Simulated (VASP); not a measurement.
# GaP (P6_3mc) in VASP: notebook, part 3 of 3

VASP 6.6.1. The steps go on from the part before.

## 4. Band structure, PBE

Contents of INCAR:

```
PREC = Accurate ; ENCUT = 500
EDIFF = 1E-7 ; ISMEAR = -1
SIGMA = 0.05 ; LREAL = False
LASPH = True ; NELM = 80
ALGO = Fast ; ISIF = 2
LWAVE = False ; LCHARG = False
GGA = PE ; NBANDS = 16
```

Contents of KPOINTS:

```
regular mesh
0
Gamma
  8 8 4
```

Contents of POSCAR:

```
GaP
1.0
    3.8417188846      0.0000000000      0.0000000000
   -1.9208594423      3.3270261483      0.0000000000
    0.0000000000      0.0000000000      6.3329327300
Ga P
2 2
Direct
    0.3333333333      0.6666666667      0.0000544900
    0.6666666667      0.3333333333      0.5000544900
    0.3333333333      0.6666666667      0.3739455100
    0.6666666667      0.3333333333      0.8739455100
```

Contents of KPOINTS_OPT:

```
path GMKGALHA,LM,KH
15
line-mode
reciprocal
 0.0000000000  0.0000000000  0.0000000000  G
 0.5000000000  0.0000000000  0.0000000000  M

 0.5000000000  0.0000000000  0.0000000000  M
 0.3333333333  0.3333333333  0.0000000000  K

 0.3333333333  0.3333333333  0.0000000000  K
 0.0000000000  0.0000000000  0.0000000000  G

 0.0000000000  0.0000000000  0.0000000000  G
 0.0000000000  0.0000000000  0.5000000000  A

 0.0000000000  0.0000000000  0.5000000000  A
 0.5000000000  0.0000000000  0.5000000000  L

 0.5000000000  0.0000000000  0.5000000000  L
 0.3333333333  0.3333333333  0.5000000000  H

 0.3333333333  0.3333333333  0.5000000000  H
 0.0000000000  0.0000000000  0.5000000000  A

 0.5000000000  0.0000000000  0.5000000000  L
 0.5000000000  0.0000000000  0.0000000000  M

 0.3333333333  0.3333333333  0.0000000000  K
 0.3333333333  0.3333333333  0.5000000000  H
```

Potentials or basis: VASP PAW PBE potentials, release 54 (Ga, P).

Started as:

```sh
> cat potpaw_PBE.54/Ga/POTCAR potpaw_PBE.54/P/POTCAR > POTCAR
> mpirun -np 1 vasp_std > vasp.out
```

OUTCAR:

```text
PREC = Accurate
   ENCUT = 500
   EDIFF = 1E-7
   ISMEAR = -1
   LREAL = False
   LASPH = True
   NELM = 80
   ISIF = 2
   GGA = PE

 ion  position               nearest neighbor table
   1  0.333  0.667  0.000-   4 2.36   4 2.36   4 2.36   3 2.37
   2  0.667  0.333  0.500-   3 2.36   3 2.36   3 2.36   4 2.37
   3  0.333  0.667  0.374-   2 2.36   2 2.36   2 2.36   1 2.37
   4  0.667  0.333  0.874-   1 2.36   1 2.36   1 2.36   2 2.37

  LATTYP: Found a hexagonal cell.
 ALAT       =     3.8417188846
 C/A-ratio  =     1.6484633364

  Lattice vectors:

 A1 = (   3.8417188846,   0.0000000000,   0.0000000000)
 A2 = (  -1.9208594423,   3.3270261483,   0.0000000000)
 A3 = (   0.0000000000,   0.0000000000,   6.3329327300)

Analysis of symmetry for initial positions (statically):
=====================================================================
 Subroutine PRICEL returns:
 Original cell was already a primitive cell.

 Routine SETGRP: Setting up the symmetry group for a
 hexagonal supercell.

 Subroutine GETGRP returns: Found 12 space group operations
[... 174 lines left out ...]

 val. band max:        3.4319526381   @ k =   0.0000   0.0000   0.0000
 cond. band min:       4.8482620610   @ k =   0.0000   0.0000   0.0000
 fundamental gap:      1.4163094228
 Fermi energy:         4.1481938388

 k-point     1 :       0.0000    0.0000    0.0000
  band No.  band energies     occupation
      1      -9.1429      2.00000
      2      -7.2271      2.00000
      3      -3.2785      2.00000
      4       2.1972      2.00000
      5       2.1972      2.00000
      6       3.2495      2.00000
[... 433 lines left out ...]
      3      -2.6127      2.00000
      4      -2.6127      2.00000
      5       1.1062      2.00000
      6       1.1062      2.00000
[... 8 lines left out ...]
     15      11.6850      0.00000
     16      11.6850      0.00000

 [... further k-points ...]

------------------------ aborting loop because EDIFF is reached ----------------------------------------

  FORCE on cell =-STRESS in cart. coord.  units (eV):
  Direction    XX          YY          ZZ          XY          YZ          ZX
  --------------------------------------------------------------------------------------
  -------------------------------------------------------------------------------------
  Total        2.0115505      2.0115505      1.9692199      0.0000000      0.0000000      0.0000000
  in kB       39.8157450     39.8157450     38.9778723      0.0000000      0.0000000      0.0000000
  external PRESSURE =      39.5364541 kB  Pullay stress =       0.0000000 kB

 VOLUME and BASIS-vectors are now :
 -----------------------------------------------------------------------------
  energy-cutoff  :      500.00
  volume of cell :       80.94
      direct lattice vectors                 reciprocal lattice vectors
     3.841718885  0.000000000  0.000000000     0.260300150  0.150284361  0.000000000
    -1.920859442  3.327026148  0.000000000     0.000000000  0.300568723  0.000000000
     0.000000000  0.000000000  6.332932730     0.000000000  0.000000000  0.157904725

 POSITION                                       TOTAL-FORCE (eV/Angst)
 -----------------------------------------------------------------------------------
     -0.00000      2.21802      0.00035         0.000000     -0.000000      0.008778
      1.92086      1.10901      3.16681        -0.000000      0.000000      0.008778
     -0.00000      2.21802      2.36817        -0.000000      0.000000     -0.008778
      1.92086      1.10901      5.53464         0.000000     -0.000000     -0.008778
 -----------------------------------------------------------------------------------
    total drift:                               -0.000000     -0.000000      0.000105

  FREE ENERGIE OF THE ION-ELECTRON SYSTEM (eV)
  ---------------------------------------------------
  free  energy   TOTEN  =       -18.1327287290 eV

  energy  without entropy=      -18.1327287128  energy(sigma->0) =      -18.13272872
```

OSZICAR:

```text
N       E                     dE             d eps       ncg     rms          rms(c)
DAV:   1     0.455874143819E+02    0.45587E+02   -0.58845E+03   960   0.796E+02
DAV:   2    -0.155247658010E+02   -0.61112E+02   -0.56173E+02  1368   0.129E+02
DAV:   3    -0.186803904639E+02   -0.31556E+01   -0.31359E+01  1248   0.302E+01
DAV:   4    -0.187124257568E+02   -0.32035E-01   -0.32021E-01  1200   0.365E+00
DAV:   5    -0.187129696282E+02   -0.54387E-03   -0.54386E-03  1312   0.482E-01    0.721E+00
RMM:   6    -0.182276491396E+02    0.48532E+00   -0.47209E-01   962   0.279E+00    0.442E+00
RMM:   7    -0.181400910614E+02    0.87558E-01   -0.40828E-01   980   0.278E+00    0.138E+00
RMM:   8    -0.181327630266E+02    0.73280E-02   -0.45451E-02   978   0.113E+00    0.171E-01
RMM:   9    -0.181323957583E+02    0.36727E-03   -0.50339E-03  1140   0.439E-01    0.851E-02
RMM:  10    -0.181327215685E+02   -0.32581E-03   -0.12572E-03  1116   0.236E-01    0.439E-02
[... 42 further cycles ...]
DAV:   8    -0.854603428796E+03   -0.15560E-06      968
DAV:   9    -0.854603428816E+03   -0.20310E-07      936
       N       E                     dE             ncg
DAV:   1     0.791159915646E+04   -0.80265E+04      480
DAV:   2     0.709055109697E+04   -0.82105E+03      664
DAV:   3     0.705341140134E+04   -0.37140E+02      656
DAV:   4     0.705304881811E+04   -0.36258E+00      616
DAV:   5     0.705304304493E+04   -0.57732E-02      648
DAV:   6     0.705304292161E+04   -0.12331E-03      584
DAV:   7     0.705304291867E+04   -0.29447E-05      664
DAV:   8     0.705304291860E+04   -0.65493E-07      496
```

Hardware: 1 thread of Intel Xeon Platinum 8488C (Sapphire Rapids), shared host.

Results:

```
Free energy             : -18.1327 eV
Pressure                : 4.0 GPa
Largest force           : 0.009 eV/Å
Band gap on the k mesh  : 1.42 eV, direct
Band gap along the path : 1.42 eV, direct
```

Forces on the atoms (eV/Å):
```
Ga   0.000  0.000  0.009
Ga   0.000  0.000  0.009
P    0.000  0.000 -0.009
P    0.000  0.000 -0.009
```

Levels at the corners of the path, in eV from the valence-band top:
| point | band 5 | band 6 | band 7 | band 8 | band 9 | band 10 | band 11 | band 12 |
| --- | --- | --- | --- | --- | --- | --- | --- | --- |
| Γ | -1.23 | -0.18 | 0.00 | 0.00 | 1.42 | 1.91 | 3.70 | 3.70 |
| M | -4.18 | -2.73 | -2.47 | -1.20 | 1.55 | 2.92 | 3.82 | 4.67 |
| M | -4.18 | -2.73 | -2.47 | -1.20 | 1.55 | 2.92 | 3.82 | 4.67 |
| K | -4.67 | -3.12 | -3.12 | -2.87 | 2.23 | 5.03 | 5.03 | 6.86 |
| K | -4.67 | -3.12 | -3.12 | -2.87 | 2.23 | 5.03 | 5.03 | 6.86 |
| Γ | -1.23 | -0.18 | 0.00 | 0.00 | 1.42 | 1.91 | 3.70 | 3.70 |
| Γ | -1.23 | -0.18 | 0.00 | 0.00 | 1.42 | 1.91 | 3.70 | 3.70 |
| A | -0.70 | -0.70 | -0.70 | -0.70 | 2.19 | 2.19 | 4.46 | 4.46 |
| A | -0.70 | -0.70 | -0.70 | -0.70 | 2.19 | 2.19 | 4.46 | 4.46 |
| L | -2.17 | -2.17 | -2.09 | -2.09 | 1.73 | 1.73 | 3.07 | 3.07 |
| L | -2.17 | -2.17 | -2.09 | -2.09 | 1.73 | 1.73 | 3.07 | 3.07 |
| H | -3.95 | -3.95 | -1.73 | -1.73 | 2.52 | 2.52 | 4.84 | 4.84 |
| H | -3.95 | -3.95 | -1.73 | -1.73 | 2.52 | 2.52 | 4.84 | 4.84 |
| A | -0.70 | -0.70 | -0.70 | -0.70 | 2.19 | 2.19 | 4.46 | 4.46 |
| L | -2.17 | -2.17 | -2.09 | -2.09 | 1.73 | 1.73 | 3.07 | 3.07 |
| M | -4.18 | -2.73 | -2.47 | -1.20 | 1.55 | 2.92 | 3.82 | 4.67 |
| K | -4.67 | -3.12 | -3.12 | -2.87 | 2.23 | 5.03 | 5.03 | 6.86 |
| H | -3.95 | -3.95 | -1.73 | -1.73 | 2.52 | 2.52 | 4.84 | 4.84 |

As with any semilocal functional, this PBE gap is likely too small.

## 5. Summary

| potentials or basis | cutoff (eV) | gap on the mesh (eV) |
| --- | --- | --- |
| VASP PAW PBE potentials, release 64 (Ga_h, P_h) | 900 | 1.37 |
| VASP PAW PBE potentials, release 54 (Ga_d, P) | 520 | 1.37 |
| VASP PAW PBE potentials, release 54 (Ga, P) | 500 | 1.42 |

Alike in all rows: task band structure; level PBE; no spin polarisation; cell as given; k mesh 8 × 8 × 4; smearing fermi-dirac 0.05 eV.

Total energies depend on the potentials used, so only differences within one code and one set of settings carry meaning.
